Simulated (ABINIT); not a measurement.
The system is AlPt3.

```xyz
4
Lattice="3.8899 0.0000 0.0000 0.0000 3.8899 0.0000 0.0000 0.0000 3.8899" Properties=species:S:1:pos:R:3 pbc="T T T"
Pt    1.9450    0.0000    1.9450
Pt    1.9450    1.9450    0.0000
Pt    0.0000    1.9450    1.9450
Al    0.0000    0.0000    0.0000
```

The cell comes from a database or a generator and needn't be the stable form of this composition.

Base run:

* Program: ABINIT 10.8.3 (patched build)
* Functional: PBE
* Potentials or basis: unnamed-code NC PBE
* Cutoff: 1143 eV
* k mesh: 7 × 7 × 7
* Occupations: fermi-dirac, width 0.05 eV
* Spin: no spin polarisation

Its results: band gap on the k mesh none (metal or under the smearing width); pressure 5.6 GPa.

Q: After a change of settings the same cell gave: band gap on the k mesh none (metal or under the smearing width); pressure 4.9 GPa. Which change was it?
A. potentials or basis from unnamed-code NC PBE to JTH PAW PBE v2.0; cutoff from 1143 eV to 435 eV; valence electrons from 57 to 33
B. potentials or basis from unnamed-code NC PBE to PseudoDojo NC SR PBE v0.5 stringent
C. potentials or basis from unnamed-code NC PBE to SG15 NC PBE v1.2; cutoff from 1143 eV to 952 eV; valence electrons from 57 to 65

A: B.

Time and hardware: 8 timed runs behind this (PBE single point; inputs of 4 atoms) needed 33 s to 2.8 min of wall time each (median 2.6 min), on one thread of Arm Neoverse V1. Launch command: `abinit run.abi > log 2>&1`. The hosts were shared with other jobs.
